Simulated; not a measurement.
**Defect calculation, host GaP**

Computed with DFT PBE, scalar-relativistic, plane waves, PAW. (420 eV cutoff, 2×2×2 k-mesh, shifted by half a step, Gaussian smearing of 0.01 eV, collinear spin in charge 0 alone)

Host crystal, relaxed:

```
Ga P
1.0
     0.00000    2.75256    2.75256
     2.75256    0.00000    2.75256
     2.75256    2.75256    0.00000
Ga P
1 1
Cartesian
  0.0000 0.0000 0.0000
  1.3763 1.3763 1.3763
```

Supercell of 32 atoms, rows in host cell vectors: -1 -1 3; -1 -1 -1; 3 -1 -1. Atoms relax at the host's cell, keeping the symmetry that the supercell leaves at the site. The cell is small, so energies carry finite-size errors of tenths of an eV. The host's Kohn–Sham gap is 1.58 eV. Atoms are taken from and returned to the elements' standard states. Charged cells are corrected for image charges with the computed static dielectric tensor (mean 12.9) and aligned with the host's potential at far atoms (alignment terms reach 0.11 eV; the program doubts the alignment in some charges, where it is up to 0.11 eV). No band-filling term is added, and the Fermi level counts from the host's valence band top.

The defect is a foreign atom on a Ga site at (0.000, 0.000, 0.000) of the host cell.

| charge | E_f at the valence band top (eV) | over the neutral state (eV) | moment (μB) | largest move (Å) | atoms near the site |
| --- | --- | --- | --- | --- | --- |
| +1 | 0.40 | -1.28 | 0.00 | 0.03 | 4 P at 2.38 Å |
| 0 | 1.68 | 0.00 | 0.50 | 0.04 | 4 P at 2.42 Å |
| -1 | 3.28 | 1.60 | 0.00 | 0.09 | 4 P at 2.47 Å |

Among the charges computed the stable one is +1 at the valence band top, changing to 0 at 1.28 eV. In charge 0 the cell has partly filled bands: a level of the defect may be part filled, the carrier may sit in the host's bands, or levels may cross between the k points, so transitions that involve it are doubtful. Fractional moments come from partly filled bands of the small cell.

(1) Which element is it? Judge by the nearest distance in charge 0 and covalent radii.
A. Ca
B. K
C. Sr
D. Hf
E. Ge

Results:

(1) E. The nearest neighbour is P at 2.42 Å, and the summed covalent radii with P are 2.83 Å for Ca, 2.27 Å for Ge, 2.82 Å for Hf, 3.10 Å for K, 3.02 Å for Sr, so Ge fits best. Bonds can miss such sums by a tenth of an ångström or more.

Timing: 7 of the runs behind this (inputs of 2 to 32 atoms) needed 1.4 to 97 s of wall time each (median 28 s), on 1 to 4 threads of Arm Neoverse V1 (where recorded). For example: PBE single point, 14 s on 4 threads; PBE relaxation (3 runs), 43 to 97 s each on 4 threads. Launch command of the longest: `dft run input.yaml --threads 4 --pin off --max-ram 6144MiB --backend cpu --events-out ev --progress --plain --runs-dir out`. This isn't a like-for-like benchmark. Some machines were shared with other jobs. The program was a development build.
